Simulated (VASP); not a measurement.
This VASP 6.6.1 run on HfB needs a look.

File INCAR:

```
SYSTEM = HfB
AGGAC = 0.0
ALGO = Damped
EDIFF = 1E-6
ENCUT = 900
GGA = CX
ISIF = 2
ISMEAR = 0
LASPH = .TRUE.
LCHARG = .FALSE.
LREAL = .FALSE.
LUSE_VDW = .TRUE.
LWAVE = .FALSE.
NBANDS = 14
NELM = 78
PREC = Accurate
SIGMA = 0.1
TIME = 4.0
```

File KPOINTS:

```
k-points
0
G
  10 10 10
  0 0 0
```

The input POSCAR:

```
HfB
3.2668
    0.000000000000      0.707113995347      0.707113995347
    0.707113995347      0.000000000000      0.707113995347
    0.707113995347      0.707113995347      0.000000000000
Hf B
1 1
Direct
    0.4893830000      0.5005500000      0.5238720000
   -0.0357640000     -0.0180140000      0.0487610000
```

Potentials or basis: VASP PAW PBE potentials, release 64 (Hf_pv, B_h).

Run with:

```console
$ cat potpaw_PBE.64/Hf_pv/POTCAR potpaw_PBE.64/B_h/POTCAR > POTCAR
$ mpirun -np 1 vasp_std > vasp.out
```

OUTCAR:

```text
SYSTEM = HfB
   EDIFF = 1E-6
   ENCUT = 900
   GGA = CX
   ISIF = 2
   ISMEAR = 0
   LASPH = .TRUE.
   LREAL = .FALSE.
   NELM = 78
   PREC = Accurate

 ion  position               nearest neighbor table
   1  0.489  0.501  0.524-   2 2.21   2 2.30   2 2.31   2 2.31   2 2.33   2 2.41
   2  0.964  0.982  0.049-   1 2.21   1 2.30   1 2.31   1 2.31   1 2.33   1 2.41

  LATTYP: Found a face centered cubic cell.
 ALAT       =     4.6200000000

[... 184 lines left out ...]

  FORCE on cell =-STRESS in cart. coord.  units (eV):
  Direction    XX          YY          ZZ          XY          YZ          ZX
  --------------------------------------------------------------------------------------
  -------------------------------------------------------------------------------------
  Total      990.6085095    986.8582269   1001.5877595      2.4466111     -6.7299900     -9.0003354
  in kB    64379.3668725  64135.6370688  65092.9052247    159.0045667   -437.3801482   -584.9292529
  external PRESSURE =   64535.9697220 kB  Pullay stress =       0.0000000 kB

 VOLUME and BASIS-vectors are now :
 -----------------------------------------------------------------------------
  energy-cutoff  :      900.00
  volume of cell :       24.65
      direct lattice vectors                 reciprocal lattice vectors
     0.000000000  2.310000000  2.310000000    -0.216450216  0.216450216  0.216450216
     2.310000000  0.000000000  2.310000000     0.216450216 -0.216450216  0.216450216
     2.310000000  2.310000000  0.000000000     0.216450216  0.216450216 -0.216450216

 POSITION                                       TOTAL-FORCE (eV/Angst)
 -----------------------------------------------------------------------------------
      2.36641      2.34062      2.28675         1.518356      2.753475     -1.653557
      2.38103      2.34002      4.49577        -1.518356     -2.753475      1.653557
 -----------------------------------------------------------------------------------
    total drift:                               -0.683700      6.233891      7.934956

  FREE ENERGIE OF THE ION-ELECTRON SYSTEM (eV)
  ---------------------------------------------------
  free  energy   TOTEN  =      2043.4438758981 eV

  energy  without entropy=     2043.4438758981  energy(sigma->0) =     2043.44387590

Total vdW correction in eV:      0.6889819
```

On the terminal:

```text
POSCAR found type information on POSCAR HfB
 POSCAR found :  2 types and       2 ions
 scaLAPACK will be used
[... 47 lines left out ...]

 soft stop encountered!  aborting job ...
 deleting file STOPCAR
```

How did it end, and where is the flaw?

The calculation hadn't finished when its time ran out. The input holds a flaw that was put in on purpose: damping step far too long (ALGO = Damped; TIME = 4).

The vdW-DF-cx single point behind this (2 atoms in its input) was stopped at its time limit after 5.3 min of wall time on one MPI rank of Intel Xeon Platinum 8559C (Emerald Rapids). The host was shared, so the time is rough.
